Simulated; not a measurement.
A run on Si3N4 (I-43d) from a database structure left the output below. The cell was relaxed beforehand with PBEsol.

Structure:
```cif
data_structure
_symmetry_space_group_name_H-M 'P 1'
_symmetry_Int_Tables_number 1
_cell_length_a 5.5902
_cell_length_b 5.5902
_cell_length_c 5.5902
_cell_angle_alpha 109.471
_cell_angle_beta 109.471
_cell_angle_gamma 109.471
_cell_volume 134.48
loop_
_atom_site_label
_atom_site_type_symbol
_atom_site_fract_x
_atom_site_fract_y
_atom_site_fract_z
_atom_site_occupancy
Si1 Si 0.37500 0.25000 0.62500 1
Si2 Si 0.62500 0.37500 0.25000 1
Si3 Si 0.87500 0.12500 0.75000 1
Si4 Si 0.25000 0.62500 0.37500 1
Si5 Si 0.75000 0.87500 0.12500 1
Si6 Si 0.12500 0.75000 0.87500 1
N1 N 0.50000 0.00000 0.06155 1
N2 N 0.56155 0.50000 0.00000 1
N3 N 0.93845 0.93845 0.93845 1
N4 N 0.00000 0.56155 0.50000 1
N5 N 0.43845 0.43845 0.43845 1
N6 N 0.00000 0.06155 0.50000 1
N7 N 0.50000 0.00000 0.56155 1
N8 N 0.06155 0.50000 0.00000 1
```

Abridged output:
```
Pseudopotential: Si, paw, valence charge 4, recommended cutoff 420 eV
Pseudopotential: N, paw, valence charge 5, recommended cutoff 420 eV
Crystal: 14 atoms, lattice volume = 134.480 Å³
Basis set: ecut = 420 eV, 2659 PW (Γ)
Bands: 46, of which v1, the nominal top of the filled ones, is band 32 counted from 1 (31 counted from 0)
Symmetry: 24 space group operations
k-points: 36 of 64 (irreducible under 1 space group operation, time reversal used)
Free energy (F): -6772.624865 eV
Fermi energy:    9.347195 eV
--- Per-component energies (eV) ---
  E_band       = 138.763671
  E_kinetic    = 1346.693962
  E_local      = -1736.289067
  E_nonlocal   = 511.044812
  E_hartree    = 550.180564
  E_xc         = -818.920547
  E_vxc        = -908.791959
  E_paw        = -3978.736534
  E_vpaw       = -174.256029
  E_ewald      = -2647.013013
  E_core_change = 0.414155
--- Phonons (Γ-DFPT): 3 representative perturbations + reference, on 36 of 64 k-points ---
  Γ frequencies (cm⁻¹): 0.00 0.00 0.00 272.83 272.83 272.83 321.09 321.94 321.94 350.47 350.47 350.47 362.94 362.94 362.94 475.63 475.63 475.63 543.82 620.86 649.10 649.10 649.10 676.22 676.22 676.22 825.53 825.53 825.53 826.71 826.71 859.62 859.62 859.62 879.93 879.93 879.93 906.87 906.87 906.87 920.05 920.05
  ε∞ (high-frequency dielectric tensor):
        4.744247     0.000000     0.000000
        0.000000     4.744247     0.000000
        0.000000     0.000000     4.744247
  ε⁰ (static dielectric tensor: ions relaxed, cell fixed):
        9.571860     0.000000     0.000000
        0.000000     9.571860     0.000000
        0.000000     0.000000     9.571860
  ε⁰ − ε∞ (ionic part):
        4.827613     0.000000     0.000000
        0.000000     4.827613     0.000000
        0.000000     0.000000     4.827613
  Born effective charges Z* (e; rows j = field, columns β = displacement):
    site 0:
         3.36174    0.00000   -0.00675
         0.00000    3.53920    0.00000
         0.00675    0.00000    3.36174
    site 1:
         3.36174    0.00675    0.00000
        -0.00675    3.36174    0.00000
         0.00000    0.00000    3.53920
    site 2:
         3.36174   -0.00675    0.00000
         0.00675    3.36174    0.00000
         0.00000    0.00000    3.53920
    site 3:
         3.53920    0.00000    0.00000
         0.00000    3.36174    0.00675
         0.00000   -0.00675    3.36174
    site 4:
         3.53920    0.00000    0.00000
         0.00000    3.36174   -0.00675
         0.00000    0.00675    3.36174
    site 5:
         3.36174    0.00000    0.00675
         0.00000    3.53920    0.00000
        -0.00675    0.00000    3.36174
    site 6:
        -2.56567    0.37409   -0.42711
         0.42711   -2.56567   -0.37409
        -0.37409   -0.42711   -2.56567
    site 7:
        -2.56567   -0.42711   -0.37409
        -0.37409   -2.56567    0.42711
        -0.42711    0.37409   -2.56567
    site 8:
        -2.56567    0.42711    0.37409
         0.37409   -2.56567    0.42711
         0.42711    0.37409   -2.56567
    site 9:
        -2.56567   -0.42711    0.37409
        -0.37409   -2.56567   -0.42711
         0.42711   -0.37409   -2.56567
    site 10:
        -2.56567    0.37409    0.42711
         0.42711   -2.56567    0.37409
         0.37409    0.42711   -2.56567
    site 11:
        -2.56567   -0.37409    0.42711
        -0.42711   -2.56567   -0.37409
         0.37409   -0.42711   -2.56567
    site 12:
        -2.56567    0.42711   -0.37409
         0.37409   -2.56567   -0.42711
        -0.42711   -0.37409   -2.56567
    site 13:
        -2.56567   -0.37409   -0.42711
        -0.42711   -2.56567    0.37409
        -0.37409    0.42711   -2.56567
  ε∞ is read to err by 2.3e-2, Z* by 1.4e-2 e
  optical modes at Γ without the LO–TO term, one row a degenerate level:
      ω (cm⁻¹)  modes    IR ((D/Å)²/amu)
        272.83      3             0.9224
        321.09      1             0.0000
        321.94      2             0.0000
        350.47      3             0.0000
        362.94      3            40.5924
        475.63      3             0.0000
        543.82      1             0.0000
        620.86      1             0.0000
        649.10      3             0.0000
        676.22      3             0.0004
        825.53      3           398.6591
        826.71      2             0.0000
        859.62      3             0.0000
        879.93      3             5.9232
        906.87      3             0.0000
        920.05      2             0.0000
  optical modes at Γ + LO–TO along q̂ = [1.0000, 0.0000, 0.0000]:
      ω (cm⁻¹)  modes    IR ((D/Å)²/amu)
        272.83      2             0.6150
        273.57      1             0.0477
        321.09      1             0.0000
        321.94      2             0.0000
        350.47      3             0.0000
        362.94      2            27.0616
        395.29      1             3.8876
        475.63      3             0.0000
        543.82      1             0.0000
        620.86      1             0.0000
        649.10      3             0.0000
        676.22      2             0.0002
        676.22      1             0.0000
        825.53      2           265.7727
        826.71      2             0.0000
        859.62      3             0.0000
        878.98      1             0.1239
        879.93      2             3.9488
        906.87      3             0.0000
        920.05      2             0.0000
       1074.87      1           144.6400
  optical modes at Γ + LO–TO along q̂ = [0.0000, 1.0000, 0.0000]: as above
  optical modes at Γ + LO–TO along q̂ = [0.0000, 0.0000, 1.0000]: as above
```

Q: Which of these blocks stood in the input: relax, gw, phonons, dielectric, magnetization (spin_orbit)?

A: phonons. Frequencies at Γ with ε∞ and Born charges come from phonons by dfpt with dielectric on.

Q: Which k mesh was typed?

A: 4×4×4, Γ-centred.

Q: How were the bands filled?

A: Fixed occupations.

Q: Which functional?

A: PBEsol. Close relatives of this functional can't be ruled out from these lines alone.

Wall time 41 s on 1 × NVIDIA H100 80GB HBM3 with 2 threads of AMD EPYC 7R13 Processor (Zen 3), with other jobs on the host, load about 3.0 per core; peak host memory 2.3 GiB.

Spin-unpolarised throughout; all numbers are computed.

For a response run the program warns that the ground state's bands aren't all converged, so ε∞ carries an extra error.
